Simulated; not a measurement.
O-17 quadrupole couplings across 5 crystals

Level of theory: DFT, PBE, plane waves and PAW, scalar-relativistic, 420 eV cutoff. Q = -25.58 mb (Pyykkö 2018), I = 5/2. The cells come from the COD, with the atoms relaxed (PBE, cell held). Calculated pressures reach 5 GPa in size in them. Spin–orbit coupling is left out, which moves gradients at and beside heavy atoms (Ba, Bi, Ta) by some per cent and at some sites by far more. At most two sites a crystal are listed; metals, magnetic cells and gradients under 0.03 × 10²¹ V/m² (0.12 where the gap is under 1 eV) that symmetry doesn't force to zero are left out, and those under about 0.1 are uncertain even in sign.

| crystal | space group | first shell of O | C_Q (MHz) | η |
| --- | --- | --- | --- | --- |
| BaBiO3 | C2/m | 2 Bi at 2.14–2.28 Å, angle 160°; also 2 Ba at 2.77–2.79 Å | -6.65 | 0.02 |
| TaNO | C2/m | 2 Ta at 1.92 Å, angle 175° | -0.766 | 0.57 |
| BaBiO3 | C2/m | 2 Bi at 2.15–2.30 Å, 1 Ba at 2.65 Å; also 2 Ba at 3.12 Å | -6.71 | 0.05 |
| TaNO | C2/m | 3 Ta at 1.99–2.33 Å | 1.71 | 0.84 |
| TiO2 | P4_2/mnm | 3 Ti at 1.95–1.98 Å | ? | ? |
| Cu2O | Pn-3m | 4 Cu at 1.84 Å | 0 | – |
| ZnO | P6_3mc | 4 Zn at 1.98 Å; also 1 Zn at 3.22 Å | ? | ? |

(1) Estimate the withheld values.

## Answers

(1) TiO2 (3 Ti at 1.95–1.98 Å): C_Q = -1.48 MHz, η = 1.00; ZnO (4 Zn at 1.98 Å; also 1 Zn at 3.22 Å): C_Q = 0.176 MHz, η = 0.00.

By the number of first neighbours, |C_Q| spans 0.77 to 6.7 MHz with 2, 1.5 to 6.7 MHz with 3, 0 to 0.18 MHz with 4.

Where η is near 1 the sign of C_Q means little.

In BaBiO3, ZnO small gradients can still move by 0.1 × 10²¹ V/m² or more with the k-mesh.

Run times: 5 timed runs behind this (inputs of 4 to 12 atoms) took 1 to 51 s of wall time each (median 18 s), on 1 to 4 threads of AMD EPYC 9R45 (Zen 5) or Intel Xeon 6975P-C (Granite Rapids). Launch command of the longest: `dft run input.yaml --threads 4 --pin off --max-ram 8192MiB --backend cpu --events-out ev --progress --plain --runs-dir out`. The hosts were shared with other jobs. The program was a development build.
